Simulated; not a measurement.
**BaTiO3: V on a Ti site**

Level of theory: PBE, collinear spin, scalar-relativistic; plane waves to 420 eV (PAW set soft_2), k-mesh 2×2×2 shifted by half a step.

The relaxed host crystal (Kohn–Sham gap 2.39 eV):

```
Ba Ti O
1.0
     3.97250    0.00000    0.00000
     0.00000    2.89044    2.91539
     0.00000   -2.89044    2.91539
Ba Ti O
1 1 3
Direct
  0.00000 0.00828 0.00828
  0.50000 0.52446 0.52446
  0.50000 0.97317 0.48994
  0.50000 0.48994 0.97317
  0.00000 0.48406 0.48406
```

Supercell of 30 atoms, rows of the matrix [[1,-1,-1],[-1,-1,-1],[0,1,-2]] times the cell vectors; V on a Ti site at (0.500, 0.524, 0.524) in fractions of the cell above. Atoms are relaxed at the host's cell. The cell loses 1 of its 6 Ti, so this is a heavily doped crystal.

Distances from the V atom (Å), by shell of the perfect crystal:

| shell | perfect crystal | relaxed, charge 0 |
| --- | --- | --- |
| 2 O | 1.85 | 1.81 (1.74 to 1.87) |
| 2 O | 2.00 | 2.01 |
| 2 O | 2.27 | 2.23 |

```
charge  moment of the cell (μB)  moment on V (μB)  gap of the cell on the mesh (eV)           carriers
     0                     1.00              0.63                              0.35  none in the bands
```

On this mesh the host's own supercell has a gap of 2.59 eV.

Formation energy of the neutral defect: 2.44 eV, taking atoms from and to the elements' standard states (no corrections for gases), so it belongs to those chemical potentials alone.

Relaxed cell at charge 0:

```
BaTiO3 V_Ti charge 0
1.0
     3.9725    0.0000   -5.8308
    -3.9725    0.0000   -5.8308
     0.0000    8.6713   -2.9154
Ba V Ti O
6 1 5 18
Direct
  0.3303 0.3287 0.6664
  0.1593 0.1628 0.3366
  0.9974 0.9949 0.0008
  0.8287 0.8303 0.6664
  0.6628 0.6593 0.3366
  0.4949 0.4974 0.0008
  0.8222 0.3222 0.6694
  0.6544 0.1544 0.3338
  0.4848 0.9848 0.0062
  0.3205 0.8205 0.6655
  0.1528 0.6528 0.3362
  0.9882 0.4882 0.9992
  0.6874 0.1874 0.8224
  0.5107 0.0107 0.4942
  0.3420 0.8420 0.1623
  0.1774 0.6774 0.8281
  0.0085 0.5085 0.4975
  0.8442 0.3442 0.1594
  0.7594 0.2594 0.5052
  0.5910 0.0910 0.1708
  0.4262 0.9262 0.8402
  0.2555 0.7555 0.5039
  0.0900 0.5900 0.1733
  0.9249 0.4249 0.8370
  0.5896 0.5918 0.6626
  0.4233 0.4237 0.3323
  0.2606 0.2578 0.9990
  0.0918 0.0896 0.6626
  0.9237 0.9233 0.3323
  0.7578 0.7606 0.9990
```

Caveats: semilocal functionals make gaps too small, which shifts levels too; small supercell, so energies and levels can be off by tenths of an eV; the atoms kept the symmetry of the start, so a distorted state could lie lower.

Vanadium replaces titanium isovalently, as V⁴⁺ with one 3d electron left over. The cell moment of 1.00 μB and the absence of band carriers fit this d¹ picture. The 0.63 μB on V indicates that the spin is centred there, with the remainder probably in V–O hybrid tails or outside the projection sphere. The drop in gap from 2.59 to 0.35 eV suggests a filled V t2g-derived state split off below empty d states, though whether these belong to V or Ti cannot be told from the gap alone.

V⁴⁺ is slightly smaller than Ti⁴⁺ and keeps the host's polar off-centring. Its two short bonds become unequal, at 1.74 and 1.87 Å, which suggests a vanadyl-like preference for one strong V–O bond, although the supercell's shape may also favour the splitting. The positive formation energy is consistent with titanium's stronger affinity for oxygen and does not by itself imply poor solubility under oxide-equilibrium conditions. With only the neutral state computed, donor or acceptor behaviour remains open.

Cost: 5 of the runs behind this took 5.8 s to 3.8 min of wall time each (median 20 s), on 8 threads of Arm Neoverse V1. Among them: PBE single point (30 atoms), 9.7 s; PBE cell relaxation (5 atoms), 20 s; PBE phonon run, 32 s; PBE relaxation (30 atoms), 3.8 min. Launch command: `dft run input.yaml --threads 8 --pin off --max-ram 16384MiB --backend cpu --events-out ev --progress --plain --runs-dir out`. Each time covers all that its run computed. The machines were shared, and the program was a development build.
